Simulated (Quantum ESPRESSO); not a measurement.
Crystal: InTe.

```
CELL_PARAMETERS angstrom
0.00000 3.08000 3.08000
3.08000 0.00000 3.08000
3.08000 3.08000 0.00000
ATOMIC_POSITIONS crystal
Te 0.50000 0.50000 0.50000
In 0.00000 0.00000 0.00000
```

Base run:

```yaml
Program: Quantum ESPRESSO 7.5
Functional: PBEsol
Potentials_or_basis: PseudoDojo 0.4.1 SR PBEsol standard
Cutoff: 1088 eV
Density_cutoff: 4354 eV
k_mesh: 8 × 8 × 8
Occupations: fermi-dirac, width 0.05 eV
Spin: no spin polarisation
```

Its results: band gap on the k mesh none (metal or under the smearing width); pressure 0.2 GPa.

Question: The run is repeated on the same cell with these changes: functional from PBEsol to PBE; potentials or basis from PseudoDojo 0.4.1 SR PBEsol standard to PseudoDojo 0.4.1 SR PBE standard. What comes out?

Answer: Band gap on the k mesh none (metal or under the smearing width); pressure 3.0 GPa.

Caveats: spin-orbit coupling is left out, which moves the levels of the heavy elements.

Wall time of the runs with 2 atoms in the input: PBE band structure, 1.9 min; PBEsol band structure, 1.9 min. They ran on one thread of Arm Neoverse V1. Each time covers all that its run computed. The hosts were shared, so the times are rough.
